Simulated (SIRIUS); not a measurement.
## In2Au: single point with PBEsol

Crystal: In2Au.

```xyz
3
Lattice="0.0000 3.2510 3.2510 3.2510 0.0000 3.2510 3.2510 3.2510 0.0000" Properties=species:S:1:pos:R:3 pbc="T T T"
Au    0.0200    0.0297    0.0156
In    4.9081    4.8397    4.9181
In    1.5866    1.5791    1.6154
```

The cell isn't the ideal one: atoms moved at random, drawn with an rms of 0.05 Å.

```yaml
Program: SIRIUS 7.12.0
Task: single point
Functional: PBEsol
Potentials_or_basis: PseudoDojo 0.4.1 PBEsol standard (scalar relativistic)
Cutoff: 1054 eV
Density_cutoff: 4214 eV
k_mesh: 7 × 7 × 7
Occupations: fermi-dirac, width 0.05 eV
Spin: no spin polarisation
```

```json
{"Pressure": "2.0 GPa", "Largest force": "0.513 eV/Å", "Band gap on the k mesh": "none (metal or under the smearing width)"}
```

Forces on the atoms (eV/Å):
```
Au  -0.200 -0.468 -0.069
In  -0.117  0.186 -0.148
In   0.317  0.282  0.216
```

Stress tensor (GPa, compression positive):
```
2.05 0.76 0.16
0.76 1.83 0.89
0.16 0.89 2.04
```

Run time: 2.9 min on 4 threads of Intel(R) Xeon(R) 6975P-C (Granite Rapids) (shared host), peak memory 2.6 GiB.

Spin-orbit coupling is left out, which matters for the levels of Au.
